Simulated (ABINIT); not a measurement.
# HgS (Fm-3m) in ABINIT: a series of runs

Aim: see how the results for HgS move with the level of theory and the settings. Levels: SOGGA, PBE, PBEsol. Tasks: band structure, equation of state.

Everything below comes from runs of ABINIT 10.8.3 (patched build). Logs are shortened: lines on timing, memory, paths and dates and some standing lists are left out, and cuts for length are marked. The log counts tension as positive stress, the text compression.

## 1. The crystal as given

It takes space group Fm-3m (No. 225, cubic). The conventional cell has a = 5.582 Å, b = 5.582 Å, c = 5.582 Å, α = 90.00°, β = 90.00°, γ = 90.00°. Around Hg (site symmetry m-3m) lie 6 S at 2.79 Å. S (site symmetry m-3m) is surrounded by 6 Hg at 2.79 Å.

Measurements of this composition are mostly on another form, of space group No. 152.

## 2. Band structure, SOGGA

File run.abi:

```
# Datasets: ground state, then fixed potential
ndtset 2

# Pseudopotentials
pp_dirpath "./"
pseudos "Hg.GGA_PBE-JTH.xml, S.GGA_PBE-JTH.xml"

# Structure
acell 3*1.0 Angstrom
rprim
     0.0000000000     2.7907650000     2.7907650000
     2.7907650000     0.0000000000     2.7907650000
     2.7907650000     2.7907650000     0.0000000000
ntypat 2
znucl 80 16
natom 2
typat 1 2
xred
     0.0000000000     0.0000000000     0.0000000000
     0.5000000000     0.5000000000     0.5000000000

# Plane-wave basis
ecut 20.0
pawecutdg 40.0

# Exchange and correlation
ixc -150130

# Bands and occupations
occopt 3
tsmear 0.00183747

# SCF cycle
nstep 100

# Output
iomode 3
prtwf 0
prteig 0
prtebands 0
enunit 1
prtden1 1

# Dataset 1
kptopt1 1
ngkpt1 8 8 8
nshiftk1 1
shiftk1 0.0 0.0 0.0
nband1 13
tolvrs1 1.0e-9

# Dataset 2: bands along G-X-W-K-G-L-U-W-L-K
iscf2 -2
getden2 1
nband2 17
nbdbuf2 2
tolwfr2 1.0e-12
kptopt2 -9
ndivsm2 5
prteig2 1
kptbounds2
     0.0000000000     0.0000000000     0.0000000000
     0.5000000000     0.0000000000     0.5000000000
     0.5000000000     0.2500000000     0.7500000000
     0.3750000000     0.3750000000     0.7500000000
     0.0000000000     0.0000000000     0.0000000000
     0.5000000000     0.5000000000     0.5000000000
     0.6250000000     0.2500000000     0.6250000000
     0.5000000000     0.2500000000     0.7500000000
     0.5000000000     0.5000000000     0.5000000000
     0.3750000000     0.3750000000     0.7500000000
```

Potentials or basis: JTH PAW PBE v2.0.

The run is started by

```bash
> abinit run.abi > log 2>&1
```

run.abo:

```text
.Version 10.8.3 of ABINIT
 DATASET    1 : space group Fm -3 m (#225); Bravais cF (face-center cubic)
================================================================================
 Values of the parameters that define the memory need for DATASET  1.
     intxc =       0    ionmov =       0      iscf =      17    lmnmax =      18
     lnmax =       6     mgfft =      30  mpssoang =       3    mqgrid =    3001
     natom =       2  nloc_mem =       2    nspden =       1   nspinor =       1
    nsppol =       1      nsym =      48    n1xccc =       1    ntypat =       2
    occopt =       3   xclevel =       2
       mpw =        1283          nfft =       27000          nkpt =          29
 PAW method is used; the additional fine FFT grid is defined by:
   mgfftf=        45    nfftf =     91125
================================================================================
================================================================================

 DATASET    2 : space group Fm -3 m (#225); Bravais cF (face-center cubic)
================================================================================
 Values of the parameters that define the memory need for DATASET  2.
     intxc =       0    ionmov =       0      iscf =      -2    lmnmax =      18
     lnmax =       6     mgfft =      30  mpssoang =       3    mqgrid =    3001
     natom =       2  nloc_mem =       2    nspden =       1   nspinor =       1
    nsppol =       1      nsym =      48    n1xccc =       1    ntypat =       2
    occopt =       3   xclevel =       2
       mpw =        1283          nfft =       27000          nkpt =          87
 PAW method is used; the additional fine FFT grid is defined by:
   mgfftf=        45    nfftf =     91125
================================================================================
================================================================================

--------------------------------------------------------------------------------
------------- Echo of variables that govern the present computation ------------
--------------------------------------------------------------------------------
 -outvars: echo values of preprocessed input variables --------
            acell      1.8897261259E+00  1.8897261259E+00  1.8897261259E+00 Bohr
              amu      2.00590000E+02  3.20660000E+01
             ecut      2.00000000E+01 Hartree
           enunit           1
           getden1          0
           getden2          1
             iscf1         17
             iscf2         -2
                       outvar_i_n : Printing only first  50 k-points.
              ixc     -150130
           jdtset        1    2
                       outvar_i_n : Printing only first  50 k-points.
           kptopt1          1
           kptopt2         -9
         kptrlatt        8    0    0      0    8    0      0    0    8
          kptrlen1     5.96660269E+01
          kptrlen2     3.00000000E+01
            natom           2
            nband1         13
            nband2         17
           nbdbuf1          0
           nbdbuf2          2
           ndtset           2
           ndivsm1          0
           ndivsm2          5
            ngfft          30      30      30
          ngfftdg          45      45      45
             nkpt1         29
             nkpt2         87
            nstep         100
             nsym          48
           ntypat           2
           occopt           3
        pawecutdg      4.00000000E+01 Hartree
         pawxcdev           0
        prtebands           0
           prteig1          0
           prteig2          1
            prtwf           0
            rprim      0.0000000000E+00  2.7907650000E+00  2.7907650000E+00
                       2.7907650000E+00  0.0000000000E+00  2.7907650000E+00
                       2.7907650000E+00  2.7907650000E+00  0.0000000000E+00
           shiftk1     0.00000000E+00  0.00000000E+00  0.00000000E+00
           shiftk2     5.00000000E-01  5.00000000E-01  5.00000000E-01
          spgroup         225
           tolvrs1     1.00000000E-09
           tolvrs2     0.00000000E+00
           tolwfr1     0.00000000E+00
           tolwfr2     1.00000000E-12
           tsmear      1.83747000E-03 Hartree
            typat      1  2
           useylm           1
                       outvars : Printing only first  50 k-points.
           xangst      0.0000000000E+00  0.0000000000E+00  0.0000000000E+00
                       2.7907650000E+00  2.7907650000E+00  2.7907650000E+00
[... 217 lines left out ...]
== DATASET  2 ==================================================================

--- !DatasetInfo
iteration_state: {dtset: 2, }
dimensions: {natom: 2, nkpt: 87, mband: 17, nsppol: 1, nspinor: 1, nspden: 1, mpw: 1283, }
cutoff_energies: {ecut:  20.0, pawecutdg:  40.0, }
electrons: {nelect:   1.80000000E+01, charge:   0.00000000E+00, occopt:   3.00000000E+00, tsmear:   1.83747000E-03, }
meta: {optdriver: 0, ionmov: 0, optcell: 0, iscf: -2, paral_kgb: 0, }
...

 mkfilename : getden/=0, take file _DEN from output of DATASET   1.

 Real(R)+Recip(G) space primitive vectors, cartesian coordinates (Bohr,Bohr^-1):
 R(1)=  0.0000000  5.2737815  5.2737815  G(1)= -0.0948086  0.0948086  0.0948086
 R(2)=  5.2737815  0.0000000  5.2737815  G(2)=  0.0948086 -0.0948086  0.0948086
 R(3)=  5.2737815  5.2737815  0.0000000  G(3)=  0.0948086  0.0948086 -0.0948086
 Unit cell volume ucvol=  2.9335696E+02 bohr^3
 Angles (23,13,12)=  6.00000000E+01  6.00000000E+01  6.00000000E+01 degrees

 Coarse grid specifications (used for wave-functions):

 getcut: wavevector=  0.0000  0.0000  0.0000  ngfft=  30  30  30
         ecut(hartree)=     20.000   => boxcut(ratio)=   2.00026

 Fine grid specifications (used for densities):

 getcut: wavevector=  0.0000  0.0000  0.0000  ngfft=  45  45  45
         ecut(hartree)=     40.000   => boxcut(ratio)=   2.07215
--------------------------------------------------------------------------------

================================================================================
 Non-SCF case, kpt    1 (  0.00000  0.00000  0.00000), residuals and eigenvalues=
  8.93E-13  5.44E-13  8.63E-13  8.84E-13  6.13E-13  7.75E-13  5.44E-13  7.27E-13
  7.93E-13  8.20E-13  2.78E-13  5.61E-13  9.46E-13  6.01E-13  5.01E-13  8.89E-13
  1.47E-11
 -3.2281E-01 -6.4363E-02 -6.4363E-02 -6.4363E-02 -6.4212E-02 -6.4212E-02
  1.1599E-01  1.1599E-01  1.1599E-01  1.2550E-01  5.0652E-01  5.0652E-01
  5.0652E-01  5.4758E-01  5.5993E-01  5.5993E-01  5.5993E-01
 Non-SCF case, kpt    2 (  0.03571  0.00000  0.03571), residuals and eigenvalues=
  4.95E-13  9.62E-13  5.86E-13  9.53E-13  4.07E-13  7.97E-13  5.51E-13  8.17E-13
  9.45E-13  6.32E-13  9.73E-13  6.96E-13  8.73E-13  8.85E-13  7.95E-13  7.15E-13
  1.11E-10
[... 584 lines left out ...]
 Non-SCF case, kpt   86 (  0.38889  0.38889  0.72222), residuals and eigenvalues=
  6.80E-13  5.98E-13  7.78E-13  6.87E-13  6.53E-13  6.50E-13  6.18E-13  9.00E-13
  8.40E-13  7.57E-13  6.54E-13  8.05E-13  4.04E-13  5.79E-13  9.38E-13  4.69E-09
  7.05E-06
 -2.8254E-01 -7.7248E-02 -7.3583E-02 -6.2377E-02 -5.0664E-02 -4.4083E-02
  4.1596E-03  3.8132E-02  1.1350E-01  2.0110E-01  3.8337E-01  4.4341E-01
  4.5397E-01  5.4335E-01  6.0297E-01  7.0120E-01  7.5100E-01
 Non-SCF case, kpt   87 (  0.37500  0.37500  0.75000), residuals and eigenvalues=
  9.69E-13  8.08E-13  7.74E-13  9.23E-13  6.61E-13  2.78E-13  5.00E-13  3.03E-13
  8.92E-13  8.94E-13  8.22E-13  9.40E-13  5.06E-13  3.27E-13  7.80E-13  2.68E-10
  1.27E-04
 -2.8311E-01 -7.5629E-02 -7.1474E-02 -6.0271E-02 -5.0205E-02 -4.1156E-02
  1.1356E-02  2.6353E-02  1.0629E-01  1.8960E-01  3.8962E-01  4.4976E-01
  4.6679E-01  5.3719E-01  6.0942E-01  7.0115E-01  7.5915E-01

--- !ResultsGS
iteration_state: {dtset: 2, }
comment   : Summary of ground state results
lattice_vectors:
- [  0.0000000,   5.2737815,   5.2737815, ]
- [  5.2737815,   0.0000000,   5.2737815, ]
- [  5.2737815,   5.2737815,   0.0000000, ]
lattice_lengths: [   7.45825,    7.45825,    7.45825, ]
lattice_angles: [ 60.000,  60.000,  60.000, ] # degrees, (23, 13, 12)
lattice_volume:   2.9335696E+02
convergence: {deltae:  0.000E+00, res2:  0.000E+00, residm:  9.990E-13, diffor:  0.000E+00, }
etotal    :  -5.24915446E+01
entropy   :   0.00000000E+00
fermie    :   1.61676726E-01
cartesian_stress_tensor: null
pressure_GPa: null
xred      :
- [  0.0000E+00,   0.0000E+00,   0.0000E+00, Hg]
- [  5.0000E-01,   5.0000E-01,   5.0000E-01,  S]
cartesian_forces: null
force_length_stats: {min: null, max: null, mean: null, }
...

 Integrated electronic density in atomic spheres:
 ------------------------------------------------
 Atom  Sphere_radius  Integrated_density
    1        2.40020          9.85542897
    2        1.90380          3.45046253

================================================================================

 ----iterations are completed or convergence reached----

 Mean square residual over all n,k,spin=   67.671E-14; max=  99.900E-14
 reduced coordinates (array xred) for    2 atoms
       0.000000000000      0.000000000000      0.000000000000
       0.500000000000      0.500000000000      0.500000000000

 cartesian coordinates (angstrom) at end:
    1      0.00000000000000     0.00000000000000     0.00000000000000
    2      2.79076500000000     2.79076500000000     2.79076500000000
 length scales=  1.889726125908  1.889726125908  1.889726125908 bohr
              =  1.000000000000  1.000000000000  1.000000000000 angstroms
 Eigenvalues (   eV  ) for nkpt=  87  k points:
 kpt#   1, nband= 17, wtk=  1.00000, kpt=  0.0000  0.0000  0.0000 (reduced coord)
  -8.78417   -1.75140   -1.75140   -1.75140   -1.74729   -1.74729    3.15624    3.15624
   3.15624    3.41492   13.78310   13.78310   13.78310   14.90041   15.23636   15.23636
  15.23636
 kpt#   2, nband= 17, wtk=  1.00000, kpt=  0.0357  0.0000  0.0357 (reduced coord)
  -8.76926   -1.76790   -1.75475   -1.74859   -1.74859   -1.74514    2.74830    3.14726
   3.14726    3.89006   13.58374   13.67279   13.67279   14.62291   15.14958   15.40665
  15.40665
 kpt#   3, nband= 17, wtk=  1.00000, kpt=  0.0714  0.0000  0.0714 (reduced coord)
  -8.72538   -1.82739   -1.76464   -1.74002   -1.74002   -1.73878    2.31175    3.11967
   3.11967    4.52127   13.20923   13.44501   13.44501   13.55842   15.67296   15.81197
  15.81197
 kpt#   4, nband= 17, wtk=  1.00000, kpt=  0.1071  0.0000  0.1071 (reduced coord)
  -8.65509   -1.91822   -1.78054   -1.72853   -1.72524   -1.72524    1.95361    3.07182
   3.07182    5.17748   12.46040   12.82397   13.22405   13.22405   16.30559   16.32692
  16.32692
 kpt#   5, nband= 17, wtk=  1.00000, kpt=  0.1429  0.0000  0.1429 (reduced coord)
[... 317 lines left out ...]
   3.53578    6.20396    9.72477   11.52611   11.81560   15.29907   16.29648   18.26914
  19.38873
 kpt#  85, nband= 17, wtk=  1.00000, kpt=  0.4028  0.4028  0.6944 (reduced coord)
  -7.67638   -2.16833   -2.06195   -1.78017   -1.39051   -1.28591   -0.08790    1.50534
   3.30562    5.82022   10.13586   11.91984   11.95197   15.03063   16.31838   18.77513
  19.87834
 kpt#  86, nband= 17, wtk=  1.00000, kpt=  0.3889  0.3889  0.7222 (reduced coord)
  -7.68839   -2.10204   -2.00228   -1.69735   -1.37865   -1.19956    0.11319    1.03763
   3.08851    5.47224   10.43201   12.06593   12.35315   14.78537   16.40760   19.08049
  20.43577
 kpt#  87, nband= 17, wtk=  1.00000, kpt=  0.3750  0.3750  0.7500 (reduced coord)
  -7.70382   -2.05797   -1.94489   -1.64004   -1.36616   -1.11992    0.30900    0.71710
   2.89234    5.15920   10.60211   12.23872   12.70194   14.61757   16.58320   19.07931
  20.65746

== END DATASET(S) ==============================================================
================================================================================

 -outvars: echo values of variables after computation  --------
            acell      1.8897261259E+00  1.8897261259E+00  1.8897261259E+00 Bohr
           etotal1    -5.2491544592E+01
            fcart1    -0.0000000000E+00 -0.0000000000E+00 -0.0000000000E+00
                      -0.0000000000E+00 -0.0000000000E+00 -0.0000000000E+00
            rprim      0.0000000000E+00  2.7907650000E+00  2.7907650000E+00
                       2.7907650000E+00  0.0000000000E+00  2.7907650000E+00
                       2.7907650000E+00  2.7907650000E+00  0.0000000000E+00
           strten1     2.0689403998E-04  2.0689403998E-04  2.0689403998E-04
                       0.0000000000E+00  0.0000000000E+00  0.0000000000E+00
           xangst      0.0000000000E+00  0.0000000000E+00  0.0000000000E+00
                       2.7907650000E+00  2.7907650000E+00  2.7907650000E+00
             xred      0.0000000000E+00  0.0000000000E+00  0.0000000000E+00
                       5.0000000000E-01  5.0000000000E-01  5.0000000000E-01
 Calculation completed.
```

It took 80 s on 1 thread of Arm Neoverse V2, shared host; peak memory 0.13 GiB.

Results:

```
Free energy                                           : -1428.3677 eV
Pressure                                              : -6.1 GPa
Band gap on the k mesh                                : none (metal or under the smearing width)
Valence electrons inside the program's atomic spheres : Hg 9.86; S 3.45
```

Levels at the corners of the path, in eV from the Fermi level:
| point | band 7 | band 8 | band 9 | band 10 | band 11 | band 12 |
| --- | --- | --- | --- | --- | --- | --- |
| Γ | -1.24 | -1.24 | -1.24 | -0.98 | 9.38 | 9.38 |
| X | -4.44 | -2.50 | -2.50 | -1.72 | 6.44 | 8.82 |
| W | -3.65 | -3.29 | -3.29 | 2.13 | 6.16 | 7.18 |
| K | -4.09 | -3.68 | -1.51 | 0.76 | 6.20 | 7.84 |
| Γ | -1.24 | -1.24 | -1.24 | -0.98 | 9.38 | 9.38 |
| L | -4.85 | 0.11 | 0.11 | 2.95 | 4.71 | 5.47 |
| U | -4.09 | -3.68 | -1.51 | 0.76 | 6.20 | 7.84 |
| W | -3.65 | -3.29 | -3.29 | 2.13 | 6.16 | 7.18 |
| L | -4.85 | 0.11 | 0.11 | 2.95 | 4.71 | 5.47 |
| K | -4.09 | -3.68 | -1.51 | 0.76 | 6.20 | 7.84 |

Caveat: the PAW data sets were made with another functional, which shifts forces and pressure a little; spin-orbit coupling is left out, which moves the levels of the heavy elements.

## 3. Equation of state, PBE

File run.abi:

```
# Datasets: one volume each
ndtset 7
getwfk -1
scalecart1 3*0.9795861087
scalecart2 3*0.9864848297
scalecart3 3*0.9932883884
scalecart4 3*1.0000000000
scalecart5 3*1.0066227096
scalecart6 3*1.0131594038
scalecart7 3*1.0196128224

# Pseudopotentials
pp_dirpath "./"
pseudos "Hg.GGA_PBE-JTH.xml, S.GGA_PBE-JTH.xml"

# Structure
acell 3*1.0 Angstrom
rprim
     0.0000000000     2.7907650000     2.7907650000
     2.7907650000     0.0000000000     2.7907650000
     2.7907650000     2.7907650000     0.0000000000
ntypat 2
znucl 80 16
natom 2
typat 1 2
xred
     0.0000000000     0.0000000000     0.0000000000
     0.5000000000     0.5000000000     0.5000000000

# Plane-wave basis
ecut 26.0
pawecutdg 48.0

# k points
kptopt 1
ngkpt 8 8 8
nshiftk 1
shiftk 0.0 0.0 0.0

# Exchange and correlation
ixc 11

# Bands and occupations
nband 13
occopt 3
tsmear 0.05 eV

# SCF cycle
nstep 100
tolvrs 1.0e-9

# Output
iomode 3
prtwf 1
prtden 0
prteig 0
prtebands 0
enunit 1
```

Potentials or basis: JTH PAW PBE v2.0.

The run is started by

```bash
> abinit run.abi > log 2>&1
```

Wall time 2.7 min (1 thread of Arm Neoverse V2, shared host); peak memory 0.17 GiB.

It converged, with:

- Equilibrium volume: 21.58 Å³/atom
- Bulk modulus: 67 GPa
- Pressure derivative of the bulk modulus: 5.3

Energy against volume, from the lowest point:
| volume (Å³/atom) | energy (meV/atom) |
| --- | --- |
| 20.431 | 14.09 |
| 20.866 | 5.07 |
| 21.301 | 0.56 |
| 21.736 | 0.00 |
| 22.170 | 2.92 |
| 22.605 | 8.90 |
| 23.040 | 17.60 |

Caveat: pressures at fixed basis lie under the slope of the energies.

(Continued in part 2 of 2.)
